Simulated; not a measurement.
# A series in volume scale on NbRh

All results are calculated. Periodic Kohn-Sham DFT of a crystal at fixed atoms, scaled to volume_scale times the given cell; pressure positive in compression, energy less spherical unpolarised free atoms, largest_vzz the field gradient of largest size among the nuclei.

The cell before it is scaled or strained (space group P4/mmm, No. 123):
```
cell vectors (Å)
   2.8420     0.0000     0.0000
   0.0000     2.8420     0.0000
   0.0000     0.0000     3.8090
atoms (fractions of the cell vectors)
Nb  0.00000  0.00000  0.00000
Rh  0.50000  0.50000  0.50000
```

Settings of every row: method all-electron LAPW; functional PBE; relativity scalar; k mesh 14x14x11; filling fermi-dirac; smearing width 0.05 eV; basis error target 1 meV/atom; nucleus gaussian.

Atom start moment: 0 on all atoms.

| row | volume scale | V (Å³/atom) | pressure (GPa) | energy less free atoms (eV/atom) |
| --- | --- | --- | --- | --- |
| 1 | 0.9405 | 14.467 | 25.357 | -9.0428 |
| 2 | 0.98 | 15.075 | 12.962 | -9.1147 |
| 3 | 1 | 15.383 | 7.6 | -9.1343 |
| 4 | 1.02 | 15.69 | ? | ? |
| 5 | 1.06 | 16.306 | -5.482 | -9.1384 |

Question: what pressure and energy less free atoms should row 4 give?

Worked fit of pressure. Take u = (V_r/V)^(2/3) − 1 with V_r = 15.229 Å³ an atom, which is twice the finite (Eulerian) strain; such expansions in the strain, on which the Birch-Murnaghan equation of state is built, carry the rest volume and the bulk modulus. The shown rows have u = 0.03481, 0.0068, -0.00669, -0.04453. Least squares give pressure = 10.2121 + 398.772 × u + 1041.11 × u² GPa; a straight line predicts inner rows, each left out in turn, worse (root mean square 1.1 against 0.02 GPa). The rows lie off it by 0.002, -0.010, 0.009, -0.001 (root mean square 0.0068 GPa). The pressure vanishes at u = -0.0276, or V = 15.88 Å³ an atom, and there the bulk modulus at fixed shape and fractions is B = −V dP/dV = (2/3)(1 + u) dP/du = 221 GPa. Letting shape and atoms relax would as a rule lower it, by much in layered, chain or molecular crystals. The withheld row has u = -0.01969, so the fit gives 10.2121 + 398.772 × (-0.01969) + 1041.11 × (-0.01969)² = 2.764 GPa.

The calculation gave 2.773 GPa. The fit lies 0.009 GPa (0.029 % of the column's range) below it; its largest miss of a shown row is 0.010 GPa.

Worked fit of energy less free atoms. Take u = (V_r/V)^(2/3) − 1 with V_r = 15.229 Å³ an atom, which is twice the finite (Eulerian) strain; such expansions in the strain, on which the Birch-Murnaghan equation of state is built, carry the rest volume and the bulk modulus. The shown rows have u = 0.03481, 0.0068, -0.00669, -0.04453. Least squares give energy less free atoms = −9.12578 + 1.4619 × u + 26.471 × u² eV/atom; a straight line predicts inner rows, each left out in turn, worse (root mean square 0.027 against 0.00017 eV/atom). The rows lie off it by 0.0000, -0.0001, 0.0001, 0.0000. Its lowest point lies at u = -0.0276, or V = 15.88 Å³ an atom, and the curvature there gives the bulk modulus at fixed shape and fractions, B = (4/9)(1 + u)² E″(u)/V = 224 GPa. Letting shape and atoms relax would as a rule lower it, by much in layered, chain or molecular crystals. The withheld row has u = -0.01969, so the fit gives −9.12578 + 1.4619 × (-0.01969) + 26.471 × (-0.01969)² = -9.1443 eV/atom.

The calculation gave -9.1442 eV/atom. The fit lies 0.0001 eV/atom (0.099 % of the column's range) below it, one unit of the last digit.

Timing: 5 timed runs behind this (inputs of 2 atoms) took 67 to 81 s of wall time each (median 68 s), on one thread of Arm Neoverse V1. Launch command: `dft run input.yaml --threads 1 --pin off --max-ram 2048MiB --backend cpu --events-out ev --progress --plain --runs-dir out`. The hosts were shared with other jobs. The program was a development build.
